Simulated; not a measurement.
A plane-wave DFT run (scalar-relativistic PAW potentials unless the input names others): input and command.

```yaml
crystal:
  lattice:
    - [4.8002881848, 0.0, 0.0]
    - [0.0, 4.8002881848, 0.0]
    - [0.0, 0.0, 4.8002881848]
  atoms:
    - { symbol: Zr, position: [0.25, 0.2083358348, 0.7291679174] }
    - { symbol: Zr, position: [0.75, 0.25, 0.25] }
    - { symbol: Zr, position: [0.25, 0.75, 0.25] }
    - { symbol: Zr, position: [0.75, 0.75, 0.75] }
    - { symbol: O, position: [0.0, 0.0, 0.0] }
    - { symbol: O, position: [0.5, 0.5, 0.5] }
basis:
  ecutwfc: 420
kpoints:
  mp_grid: { grid: [10, 10, 10] }
hamiltonian:
  xc: pbesol
scf:
  occupations: { method: gaussian, width: 0.15 }
  max_iter: 80
output:
  forces: true
  eigenvalue: true
  stress: true
```

```bash
dft run input.yaml --threads 2 --pin off --max-ram 5120MiB --backend cpu --events-out ev --progress --plain --runs-dir out
```

Q: What will the program do with this input?

A: The program refuses it, because of a misspelt key (the key output.eigenvalues typed as eigenvalue). With the key spelt rightly it is accepted.

Abridged log:
```
Error: YAML parse error: error: line 24 column 3: unknown field `eigenvalue`, expected one of write_density, write_potential, write_potential_components, volumetric_format, write_bands, fatbands, populations, hubbard, elf, band_densities, bader, dos, optics, efg, charged_corrections, wannier, polarization, topological_invariants, transmission, current_voltage, crpa, pair_interaction, rpa_energy, embedding, core_levels, xc_energy_on_converged_density, boltztrap, local_orbitals, orbitals, eigenstates, states_by_energy, atomic_orbital_hamiltonian, active_space, given_orbital_levels, support_matri ...
  --> <input>:24:3
   |
22 | output:
23 |   forces: true
24 |   eigenvalue: true
   |   ^ unknown field `eigenvalue`, expected one of write_density, write_potential, write_potential_components, volumetric_format, write_bands, fatbands, populations, hubbard, elf, band_densities, bader, dos, optics, efg, charged_corrections, wannier, polarization, topological_invariants, transmission, current_voltage, crpa, pair_interaction, rpa_energy, embedding, core_levels, xc_energy_on_converged_density, boltztrap, local_orbitals, orbitals, eigenstates, states_by_energy, atomic_orbital_hamiltonian, active_space, given_orbital_levels, support_matrices, forces, stress, cutoff_correction, e ...
25 |   stress: true
   |
```